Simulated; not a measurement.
**LaI2: frozen-core PAW against all-electron methods**

```xyz
3
Lattice="-1.9610 1.9610 6.9850 1.9610 -1.9610 6.9850 1.9610 1.9610 -6.9850" Properties=species:S:1:pos:R:3 pbc="T T T"
La    0.0000    0.0000    0.0000
I     0.0000    0.0000    5.0991
I     0.0000    0.0000    8.8710
```

Atom numbers follow the list: La1, I2, I3.

The conventional cell has a = 3.922 Å, b = 3.922 Å, c = 13.970 Å, α = 90.00°, β = 90.00°, γ = 90.00°. La (atom 1) is surrounded by 8 I at 3.35 Å. Around I (atom 2) lie 4 La at 3.35 Å and 1 I at 3.77 Å.

The cell is COD entry 1529708, as deposited and not checked against the literature; nothing was relaxed.

No spin–orbit coupling, which matters for the heavy atoms here.

Methods: DFT, PBEsol, PAW with the program's default frozen-core files, scalar-relativistic; DFT, PBEsol, all-electron PAW with datasets made for the crystal, scalar-relativistic; DFT, PBEsol, all-electron LAPW, scalar-relativistic.

For PAW: a Γ-centred 9×9×9 k mesh, Fermi–Dirac smearing of 0.02 eV, cutoff 420 eV, no spin polarisation; the PAW files were made with PBE, and the program remakes their frozen cores for this functional. The crystal-made all-electron datasets (AE datasets) take a cutoff of 260 eV at this cell. LAPW targets a basis error of 1 meV/atom. The runs share mesh, smearing and spin set-up. Plane-wave (PAW) pressures include the program's estimate of the Pulay term.

Stress and pressure are positive in compression.

Levels count from the Fermi level.

```json
{"quantity": "pressure (GPa)", "PAW": "-1.23", "AE datasets": "-1.21", "LAPW": "-1.21"}
{"quantity": "stress xx (GPa)", "PAW": "-1.35", "AE datasets": "-1.33", "LAPW": "-1.33"}
{"quantity": "stress zz (GPa)", "PAW": "-0.99", "AE datasets": "-0.98", "LAPW": "-0.97"}
{"quantity": "force on I2, z (eV/Å)", "PAW": "0.202", "AE datasets": "0.199", "LAPW": "0.199"}
{"quantity": "highest filled level at S0 (eV)", "PAW": "-0.417", "AE datasets": "-0.418", "LAPW": "-0.418"}
{"quantity": "lowest empty level at S0 (eV)", "PAW": "0.993", "AE datasets": "1.009", "LAPW": "1.009"}
{"quantity": "highest filled level at Γ (eV)", "PAW": "-1.166", "AE datasets": "-1.167", "LAPW": "-1.167"}
{"quantity": "lowest empty level at Γ (eV)", "PAW": "0.798", "AE datasets": "0.816", "LAPW": "0.817"}
{"quantity": "highest filled level at S (eV)", "PAW": "-0.417", "AE datasets": "-0.418", "LAPW": "-0.418"}
{"quantity": "lowest empty level at S (eV)", "PAW": "0.993", "AE datasets": "1.009", "LAPW": "1.009"}
```

PAW's pressure differs from the LAPW value by -0.02 GPa.

Timing: 3 timed runs behind this (inputs of 3 atoms) took 42 to 69 s of wall time each, on one thread of Arm Neoverse V2. Launch command: `dft run input.yaml --threads 1 --pin off --max-ram 4096MiB --backend cpu --events-out ev --progress --plain --runs-dir out`. The hosts were shared, so the times are rough. The program was a development build.
